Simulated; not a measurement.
# Relaxing Cu3Pd

Method: DFT PBE, scalar-relativistic, plane waves, PAW. Cutoff 420 eV, Γ-centred k mesh, Gaussian smearing, no spin polarisation in the final step.

A relaxed cell is given with its space group left out.

```
CELL_PARAMETERS angstrom
3.71968 0.00000 0.00000
0.00000 3.71968 0.00000
0.00000 0.00000 3.71968
ATOMIC_POSITIONS crystal
Cu 0.00000 0.50000 0.50000
Cu 0.50000 0.00000 0.50000
Cu 0.50000 0.50000 0.00000
Pd 0.00000 0.00000 0.00000
```

Energies over the elements count from the elements' standard structures at the same level, with no empirical corrections.

(1) What space group does it have?

(2) How far does it lie from the elements in energy?

(3) Is it a metal?

## Answers

(1) Pm-3m (No. 221). Conventional cell: a = 3.720 Å. Cu is coordinated by 4 Pd at 2.63 Å and 8 Cu at 2.63 Å; Pd has 12 Cu at 2.63 Å.

(2) -0.10 eV/atom.

(3) Yes, bands cross the Fermi level on the 12×12×12 mesh.

The final run used a 12×12×12 mesh on its 4-atom cell and 0.10 eV smearing. The k mesh leaves about 4 meV/atom of noise in metals.

Cost: 2 runs of about 0.39 core-minutes in all, on Intel Xeon 6975P-C (Granite Rapids) (shared hosts).